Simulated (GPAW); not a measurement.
Runs of GPAW 26.7.0 on Ti4Ag3. The cell holds a slab with vacuum, 7 atoms: a = 2.902 Å, b = 2.902 Å, c = 27.231 Å, α = 90.00°, β = 90.00°, γ = 90.00°. 

```tsv
task	level	potentials or basis	cell	series job	gap on the mesh (eV)	largest force (eV/Å)	work function (eV)
single point	LDA	the program's PAW data sets (release 1.2.1) made for this functional, pw	the (0 0 1) slab of TiAg, cut from the database cell, not relaxed	-	none	0.54	4.30
single point	revPBE	the program's PAW data sets (release 1.2.1) made for this functional, pw	the (0 0 1) slab of TiAg, cut from the database cell, not relaxed	-	none	0.14	3.91
single point	vdW-DF-cx	GPAW PAW data sets (gpaw-data 1.2.1), pw	the (0 0 1) slab of TiAg, cut from the database cell, not relaxed	-	none	0.11	4.15
single point	BEEF-vdW	GPAW PAW data sets (gpaw-data 1.2.1), pw	the (0 0 1) slab of TiAg, cut from the database cell, not relaxed	-	none	(b)	4.19
single point	PBEsol	PAW data sets generated in the run's folder for this functional, pw	the (0 0 1) slab of TiAg, cut from the database cell, not relaxed	-	none	0.31	(a)
single point	PBE	GPAW PAW data sets (gpaw-data 1.2.1), pw	the (0 0 1) slab of TiAg, cut from the database cell, not relaxed	-	none	0.06	4.05
single point	RPBE	the program's PAW data sets (release 1.2.1) made for this functional, pw	the (0 0 1) slab of TiAg, cut from the database cell, not relaxed	-	none	0.19	3.90
single point	WC	PAW data sets generated in the run's folder for this functional, pw	the (0 0 1) slab of TiAg, cut from the database cell, not relaxed	-	none	0.29	4.09
```

Alike in all rows: no spin polarisation; k mesh 9 × 9 × 1; cutoff (eV) 450; smearing fermi-dirac 0.05 eV.

Problem. Estimate the missing entries.

Solution. (a) 4.12; (b) 0.27.

Caveats: the PAW data sets were made with another functional, which shifts forces and pressure a little (some runs).

A k mesh can miss the band edges, and the runs leave out spin-orbit coupling on Ag.

A gap of «none» marks a metal or a gap under the smearing width.

Timing: 8 timed runs behind this (inputs of 7 atoms) took 88 s to 1.8 min of wall time each (median 94 s), on one thread of Intel Xeon 6975P-C (Granite Rapids). For example: PBEsol single point, 88 s; LDA single point, 90 s; WC single point, 92 s; revPBE single point, 95 s; vdW-DF-cx single point, 99 s; BEEF-vdW single point, 1.8 min. Each time covers all that its run computed. The hosts were shared with other jobs.
